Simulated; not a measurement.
# FeSi2 (Linzhiite): equation of state with PBE

The system is FeSi2 (Linzhiite).

```
Fe Si
1.0
     2.68400    0.00000    0.00000
     0.00000    2.68400    0.00000
     0.00000    0.00000    5.12800
Fe Si
1 2
Direct
  0.00000 0.00000 0.00000
  0.50000 0.50000 0.73000
  0.50000 0.50000 0.27000
```

```
Program             : unnamed code
Task                : equation of state
Functional          : PBE
Potentials or basis : all-electron LAPW, scalar-relativistic
Basis error allowed : 0.001 eV/atom
k mesh              : 10 × 10 × 5
Occupations         : fermi-dirac, width 0.05 eV
Spin                : collinear spin, ferromagnetic start
Starting moments    : [3.0, 0.0, 0.0] μB
```

```yaml
Equilibrium_volume: 12.55 Å³/atom
Bulk_modulus_at_fixed_shape_and_positions: 187 GPa
Pressure_derivative_of_the_bulk_modulus: 4.6
```

Energy against volume, from the lowest point:
```
volume (Å³/atom)  energy (meV/atom)
          11.575              51.14
          11.821              27.43
          12.068              11.51
          12.314               2.61
          12.560               0.00
          12.806               3.02
          13.053              11.00
```

All runs of the series together: 2.1 min on 4 threads of AMD EPYC 7R13 Processor (Zen 3), on a shared host.

Caveat: the cell was scaled at fixed shape and fractional positions, which overstates the stiffness of a crystal with free parameters, most of all of layers and chains; the starting moments weren't kept.
